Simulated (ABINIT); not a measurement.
Crystal: LaZn.

```
La Zn
1.0
     3.75000    0.00000    0.00000
     0.00000    3.75000    0.00000
     0.00000    0.00000    3.75000
La Zn
1 1
Cartesian
  1.8750 1.8750 1.8750
  0.0000 0.0000 0.0000
```

```yaml
Program: ABINIT 10.8.3 (patched build)
Task: single point
Functional: PBE
Potentials_or_basis: JTH PAW PBE v2.0
Cutoff: 599 eV
k_mesh: 7 × 7 × 7
Occupations: fermi-dirac, width 0.05 eV
Spin: no spin polarisation
```

On this cell: pressure 0.7 GPa; largest force zero by symmetry; band gap on the k mesh none (metal or under the smearing width).

The same run follows on a disturbed copy (atoms moved at random, drawn with an rms of 0.05 Å):

```
CELL_PARAMETERS angstrom
3.75000 0.00000 0.00000
0.00000 3.75000 0.00000
0.00000 0.00000 3.75000
ATOMIC_POSITIONS crystal
La 0.49848 0.49861 0.49915
Zn 0.99407 0.00485 0.99246
```

Question: What changes?

Answer: The energy (extrapolated to zero smearing) moves by +0.9 meV/atom; pressure 0.7 GPa; largest force 0.088 eV/Å; band gap on the k mesh none (metal or under the smearing width).

Forces on the atoms (eV/Å):
```
La  -0.038  0.055 -0.058
Zn   0.038 -0.055  0.058
```

Run times: of two timed runs behind this (PBE single point; inputs of 2 atoms), the shorter took 28 s of wall time and the longer 2.8 min, on one thread of Arm Neoverse V2. Launch command: `abinit run.abi > log 2>&1`. The hosts were shared, so the times are rough.
